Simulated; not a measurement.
This FeGe2 structure is the end of a relaxation. It was relaxed at this level from a Materials Project cell.

The calculation used an electronic-structure code, DFT PBE, scalar-relativistic, plane waves, PAW. Cutoff 420 eV, Γ-centred mesh, Gaussian smearing, collinear spin.

```
CELL_PARAMETERS angstrom
-2.95556 2.95556 2.47068
2.95556 -2.95556 2.47068
2.95556 2.95556 -2.47068
ATOMIC_POSITIONS crystal
Fe 0.75000 0.75000 0.00000
Fe 0.25000 0.25000 0.00000
Ge 0.15619 0.65619 0.81238
Ge 0.34381 0.15619 0.50000
Ge 0.65619 0.84381 0.50000
Ge 0.84381 0.34381 0.18762
```

The zero of energy is the elements' standard structures at the same level; no fitted shifts are applied.

Task: What space group does it have?

Result: I4/mcm (No. 140). Conventional cell: a = 5.911 Å, c = 4.941 Å. Fe has 2 Fe at 2.47 Å and 8 Ge at 2.55 Å; around Ge lie 4 Fe at 2.55 Å, 1 Ge at 2.61 Å, 2 Ge at 2.93 Å and 8 Ge at 3.08–3.16 Å.

Task: What is its formation energy per atom?

Result: −0.06 eV/atom. It lies below the elements, which doesn't yet make it stable against other compounds or structures.

Task: Is it a metal?

Result: Yes, bands cross the Fermi level on the 10×10×10 mesh.

Task: Which magnetic moments does it keep?

Result: 0.41 μB per atom net, the space between the atoms included; by site: Fe 1.3 (×2) μB.

The last run used collinear spin, a 10×10×10 mesh for its 6-atom cell and Gaussian smearing of 0.10 eV. Another magnetic order may lie lower. Symmetry constrained the relaxation, so the result can be a saddle point.

Wall times with 6 atoms in the input, where recorded: PBE single point, 37 s; PBE cell relaxation, 13 min. They ran on one thread of Intel Xeon at 2.5 GHz (Skylake/Cascade Lake). Launch command: `dft run input.yaml --threads 1 --pin off --max-ram 2560MiB --backend cpu --events-out ev --progress --plain --runs-dir out`. This isn't a like-for-like benchmark. The hosts were shared, so the times are rough. The program was a development build.
